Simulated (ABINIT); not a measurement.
The system is TaSe2.

```
CELL_PARAMETERS angstrom
3.50985 0.00000 0.00000
-1.75492 3.03962 0.00000
0.00000 0.00000 6.59960
ATOMIC_POSITIONS crystal
Ta 0.00000 0.00000 0.00000
Se 0.33333 0.66667 0.24661
Se 0.66667 0.33333 0.75339
```

The cell is a database's computed one.

| Property | Result |
| --- | --- |
| Program | ABINIT 10.8.3 (patched build) |
| Task | relaxation of cell and atoms |
| Functional | LDA |
| Potentials or basis | JTH PAW LDA v2.0 |
| Cutoff | 517 eV |
| k mesh | 9 × 9 × 4 |
| Occupations | fermi-dirac, width 0.05 eV |
| Spin | no spin polarisation |

At the start: pressure -5.1 GPa; volume 23.47 Å³/atom.

Q: How do energy, volume and symmetry change on relaxing?

A: Over 12 steps the energy falls by 42.9 meV/atom and the volume is 20.41 Å³/atom (-13.0 %); space group P-3m1 (No. 164, to 0.05 Å).

The path:
| step | energy change (eV) | largest force (eV/Å) | pressure (GPa) | volume (Å³) |
| --- | --- | --- | --- | --- |
| 1 | 0.0000 | 0.2139 | -5.05 | 70.41 |
| 2 | -0.0305 | 0.0231 | -3.43 | 69.33 |
| 3 | -0.0601 | 0.4950 | 0.10 | 67.01 |
| 4 | -0.0665 | 0.4861 | 0.31 | 66.65 |
| 5 | -0.0894 | 0.1128 | 0.38 | 64.61 |
| 6 | -0.0917 | 0.1205 | -0.13 | 65.12 |
| 7 | -0.0931 | 0.0994 | -0.37 | 65.18 |
| 8 | -0.1031 | 0.0039 | -1.43 | 64.92 |
| 9 | -0.1166 | 0.0864 | -1.95 | 63.66 |
| 10 | -0.1252 | 0.0944 | -1.25 | 61.86 |
| 11 | -0.1281 | 0.0464 | -0.58 | 61.54 |
| 12 | -0.1288 | 0.0011 | 0.01 | 61.24 |

Final structure:
```cif
data_structure
_symmetry_space_group_name_H-M 'P 1'
_symmetry_Int_Tables_number 1
_cell_length_a 3.3983
_cell_length_b 3.3983
_cell_length_c 6.1235
_cell_angle_alpha 90.000
_cell_angle_beta 90.000
_cell_angle_gamma 120.000
_cell_volume 61.24
loop_
_atom_site_label
_atom_site_type_symbol
_atom_site_fract_x
_atom_site_fract_y
_atom_site_fract_z
_atom_site_occupancy
Ta1 Ta 0.00000 0.00000 0.00000 1
Se1 Se 0.33333 0.66667 0.27047 1
Se2 Se 0.66667 0.33333 0.72953 1
```

The LDA cell relaxation behind this (3 atoms in its input) took 16 min (wall time) on one thread of AMD EPYC 7R43 (Zen 3). The command was `abinit run.abi > log 2>&1`. The host was shared, so the time is rough.
